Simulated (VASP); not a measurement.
Crystal: Li3BrO.

```
Li Br O
1.0
     3.98715    0.00000    0.00000
     0.00000    3.98715    0.00000
     0.00000    0.00000    3.98715
Li Br O
3 1 1
Cartesian
  1.9936 0.0000 0.0000
  0.0000 1.9936 0.0000
  0.0000 0.0000 1.9936
  1.9936 1.9936 1.9936
  0.0000 0.0000 0.0000
```

```yaml
Program: VASP 6.6.1
Task: relaxation of cell and atoms
Functional: PBE
Dispersion: D3(BJ)
Potentials_or_basis: VASP PAW PBE potentials, release 64 (Li_sv, Br, O)
Cutoff: 600 eV
k_mesh: 6 × 6 × 6
Occupations: gaussian, width 0.02 eV
Spin: no spin polarisation
```

At the start: pressure -3.4 GPa; volume 12.68 Å³/atom.

Q: Where does the relaxation end?

A: Over 4 steps the energy falls by 9.7 meV/atom and the volume is 11.82 Å³/atom (-6.7 %); space group Pm-3m (No. 221, to 0.05 Å).

Step by step:
| step | energy change (eV) | largest force (eV/Å) | pressure (GPa) | volume (Å³) |
| --- | --- | --- | --- | --- |
| 1 | 0.0000 | 0.0000 | -3.42 | 63.39 |
| 2 | -0.0390 | 0.0000 | -1.62 | 60.93 |
| 3 | -0.0486 | 0.0000 | -0.08 | 59.20 |
| 4 | -0.0486 | 0.0000 | -0.03 | 59.11 |

Final structure:
```
CELL_PARAMETERS angstrom
3.89548 0.00000 0.00000
0.00000 3.89548 0.00000
0.00000 0.00000 3.89548
ATOMIC_POSITIONS crystal
Li 0.50000 0.00000 0.00000
Li 0.00000 0.50000 0.00000
Li 0.00000 0.00000 0.50000
Br 0.50000 0.50000 0.50000
O 0.00000 0.00000 0.00000
```

Caveat: the cutoff is under 1.25 times the usual one of these potentials, so pressure, stress and relaxed cells hold a basis-set (Pulay) error.

The PBE+D3(BJ) cell relaxation behind this (5 atoms in its input) took 22 s of wall time on one MPI rank of Intel Xeon 6975P-C (Granite Rapids). The command was `mpirun -np 1 vasp_std > vasp.out`. The host was shared with other jobs, which can slow a run.
